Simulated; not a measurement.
Runs of the program on BW. It takes space group Cmcm (No. 63, orthorhombic). Conventional cell: a = 3.162 Å, b = 8.482 Å, c = 3.095 Å, α = 90.00°, β = 90.00°, γ = 90.00°. Around W (site symmetry m2m) lie 7 B at 2.32 to 2.50 Å. B (site symmetry m2m) has 2 B at 1.86 Å as nearest neighbours. The cell comes from a database or a generator and needn't be the stable form of this composition.

```tsv
task	level	U	cell	k mesh	smearing	points for each segment of the path	hubbard projectors	double counting	mesh quality	gap on the mesh (eV)	pressure (GPa)	relaxed volume (Å³/atom)	largest force (eV/Å)
band structure	HSEsol	-	as given	5 × 5 × 5	fermi-dirac 0.05 eV	4	-	-	coarse	none	-	-	0.11
single point	PBEsol	-	as given	9 × 9 × 9	gaussian 0.02 eV	-	-	-	not flagged	none	-3.9	-	(a)
relaxation of cell and atoms	PBEsol+U	W d U = 1 eV	relaxed	9 × 9 × 9	fermi-dirac 0.05 eV	-	ortho-atomic (the default)	fll (the default)	not flagged	none	0.0	10.26	0.01
band structure	HSE06	-	as given	6 × 6 × 6	fermi-dirac 0.05 eV	4	-	-	not flagged	none	-	-	(b)
relaxation of cell and atoms	PBEsol+D3(BJ)+ATM	-	relaxed	9 × 9 × 9	fermi-dirac 0.05 eV	-	-	-	not flagged	none	0.0	10.09	-
```

Alike in all rows: potentials or basis built-in PAW; no spin polarisation; cutoff (eV) 420.

Problem. Fill in the values left out.

Solution. (a) 0.04; (b) 0.09.

Caveats: some runs use coarse meshes; the PAW data sets come from PBE, with cores solved anew for the run's functional, which leaves a small shift of forces and pressure; the plane-wave basis is chosen anew once the cell has moved, so the energies of steps on either side of that aren't comparable (some runs); U without spin polarisation on a metal has little footing (some runs); the U is typed as a test and isn't derived for this compound (some runs); pairwise dispersion overbinds metals, which lowers pressure and volume (some runs).

A k mesh can miss the band edges, and the runs leave out spin-orbit coupling on W.

A gap of «none» marks a metal or a gap under the smearing width.

Not every run made on this cell is shown here.

Run times: 5 timed runs behind this (inputs of 4 atoms) needed 2.9 s to 1.8 min of wall time each (median 31 s), on 2 threads of various AMD EPYC, Arm Neoverse and Intel Xeon processors, plus one NVIDIA H100 GPU for 2 of the runs. Of these: PBEsol single point, 2.9 s on 2 threads; PBEsol+U cell relaxation, 22 s on 2 threads; HSEsol band structure, 72 s on one NVIDIA H100 GPU, with 2 threads; HSE06 band structure, 1.8 min on one NVIDIA H100 GPU, with 2 threads. The times give a sense of scale, and aren't a controlled comparison. The hosts were shared, so the times are rough. The program was a development build.
